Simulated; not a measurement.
# BP: the cost of one run

Method: DFT r2SCAN, scalar-relativistic, plane waves, PAW.

2 further runs of the same task are left out: 2 set aside as unsound or not needed.

### Step 1. The starting structure

Symmetry: F-43m, No. 216, cubic system. The conventional cell has a = 4.538 Å, b = 4.538 Å, c = 4.538 Å, α = 90.00°, β = 90.00°, γ = 90.00°. B (site symmetry -43m) is surrounded by 4 P at 1.97 Å. Around P (site symmetry -43m) lie 4 B at 1.97 Å.

Structure file:

```cif
data_structure
_symmetry_space_group_name_H-M 'P 1'
_symmetry_Int_Tables_number 1
_cell_length_a 3.2089
_cell_length_b 3.2089
_cell_length_c 3.2089
_cell_angle_alpha 60.000
_cell_angle_beta 60.000
_cell_angle_gamma 60.000
_cell_volume 23.36
loop_
_atom_site_label
_atom_site_type_symbol
_atom_site_fract_x
_atom_site_fract_y
_atom_site_fract_z
_atom_site_occupancy
B1 B 0.00000 0.00000 0.00000 1
P1 P 0.75000 0.75000 0.75000 1
```

The structure comes from the Crystallography Open Database.

### Step 6. The grid

The energy is mapped over two normal modes frozen in (zone-centre modes of the cell shown).

- amplitude of mode 4 (818 cm⁻¹), largest displacement: 11 values from −0.129 to 0.129 Å
- amplitude of mode 6 (818 cm⁻¹), largest displacement: 11 values from −0.129 to 0.129 Å

Nothing else is relaxed (the cell and all other modes fixed). Energies count from the relaxed high-symmetry cell. Points are written as (first, second).

The patterns, per unit of each coordinate (Å):

| atom | x1 | y1 | z1 | x2 | y2 | z2 |
| --- | --- | --- | --- | --- | --- | --- |
| B1 | 1.000 | 0.000 | 0.000 | 0.000 | 1.000 | 0.000 |
| P2 | -0.349 | 0.000 | 0.000 | 0.000 | -0.349 | 0.000 |

(The set-up runs are not shown.)

### Step 7. Grid point (−0.077 Å, −0.026 Å)

input.yaml

```yaml
crystal:
  lattice:
    - [0.0, 2.2682668123, 2.2682668123]
    - [2.2682668123, 0.0, 2.2682668123]
    - [2.2682668123, 2.2682668123, 0.0]
  atoms:
    - { symbol: B, position: [0.0113743233, -0.0113743233, -0.0227486466] }
    - { symbol: P, position: [0.7460303035, 0.7539696965, 0.757939393] }
basis:
  ecutwfc: 520.0
kpoints:
  mp_grid: { grid: [10, 10, 10] }
hamiltonian:
  xc: r2scan
scf:
  occupations: { method: gaussian, width: 0.05 }
output:
  forces: true
  stress: true
  eigenvalues: true
```

Launch:

```bash
dft run input.yaml --threads 1 --pin off --max-ram 2048MiB --backend cpu --events-out ev --progress --plain --runs-dir out
```

Q: Estimate wall time and peak memory on 1 thread of Intel Xeon 6975P-C (Granite Rapids), shared host.

About 11 s, with a peak of 0.58 GiB.
